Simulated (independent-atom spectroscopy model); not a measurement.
**LiInSi₂O₆: microprobe k-ratios**

Material: LiInSi₂O₆, density 3.887 g/cm³ (from a DFT-relaxed cell). k-ratios are calculated against notional pure-element standards by Monte Carlo with 8000 tracks; absorption is included, secondary fluorescence is not, and H to Be give no line. Absorption of lines under 1 keV comes from tables that are poor there, so their k-ratios are uncertain by tens of per cent; lines near an edge of the matrix are ill-defined too.

Input settings:

```yaml
task: "epma"
elements: ["Li", "In", "Si", "O"]
counts: [1, 1, 2, 6]
density: 3.887   # g/cm^3
beam_energy: 10.0   # keV
take_off_angle: 40   # deg
```

Beam 10 keV at normal incidence, take-off angle 40°.

| line | mass share (%) | k-ratio | k / mass fraction | escaping fraction | mean depth (nm) |
| --- | --- | --- | --- | --- | --- |
| In Lα | 41.9 | 0.329 | 0.78 | 0.96 | 190 |
| Si Kα | 20.5 | 0.190 | 0.93 | 0.84 | 220 |
| O Kα | 35.0 | 0.165 | 0.47 | 0.33 | 250 |

Run: 0.32 s of CPU time on 1 thread of Intel(R) Xeon(R) Processor @ 2.60GHz (shared host), peak memory 0.87 GiB. The time includes the standards where they had not yet been cached.
